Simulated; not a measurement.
## Response of ZnCu to small distortions

```
CELL_PARAMETERS angstrom
2.92055 0.00000 0.00000
0.00000 2.92055 0.00000
0.00000 0.00000 2.92055
ATOMIC_POSITIONS crystal
Zn 0.50000 0.50000 0.50000
Cu 0.00000 0.00000 0.00000
```

Atoms are numbered in the order listed.

Structure from Materials Project entry mp-987 (possibly hypothetical), not relaxed further.

Level of theory: DFT, r2SCAN, all-electron LAPW, scalar-relativistic.

Sampling and basis: a Γ-centred 12×12×12 k mesh, Fermi–Dirac smearing of 0.05 eV, basis error target 1 meV/atom, no spin polarisation.

The unchanged cell is at -0.13 GPa.

In a metal, stresses and small energies carry noise from the k mesh.

x, y and z are the Cartesian axes of the cell as listed; fractional coordinates follow a strain, and an engineering shear is twice the off-diagonal strain component.

(1) One change gave: energy change under 1 meV/atom; stress change (xx, yy, zz, yz, xz, xy) 0.00, 0.00, 0.04, 0.00, 0.00, 0.92 GPa, compression positive. Which change was it?
A. z strained by +1.5 % at fixed volume
B. atom 2 (Cu) moved by (0.0000, 0.0000, 0.1200) Å
C. xy engineering shear strain of -1 %

Results:

(1) C. For z strained by +1.5 % at fixed volume: energy change under 1 meV/atom; stress change (xx, yy, zz, yz, xz, xy) 0.14, 0.14, -0.35, 0.00, 0.00, 0.00 GPa, compression positive. For atom 2 (Cu) moved by (0.0000, 0.0000, 0.1200) Å: energy change +18 meV/atom; stress change (xx, yy, zz, yz, xz, xy) 1.19, 1.19, 0.27, 0.00, 0.00, 0.00 GPa, compression positive; change of the force on Cu2 (0.000, 0.000, -0.601) eV/Å.

Timing: 4 timed runs behind this (inputs of 2 atoms) took 15 to 87 s of wall time each, on one thread of AMD EPYC 7R43 (Zen 3), where recorded. Launch command of the longest: `dft run input.yaml --threads 1 --pin off --max-ram 2048MiB --backend cpu --events-out ev --progress --plain --runs-dir out`. Some hosts were shared, and the program was a development build.
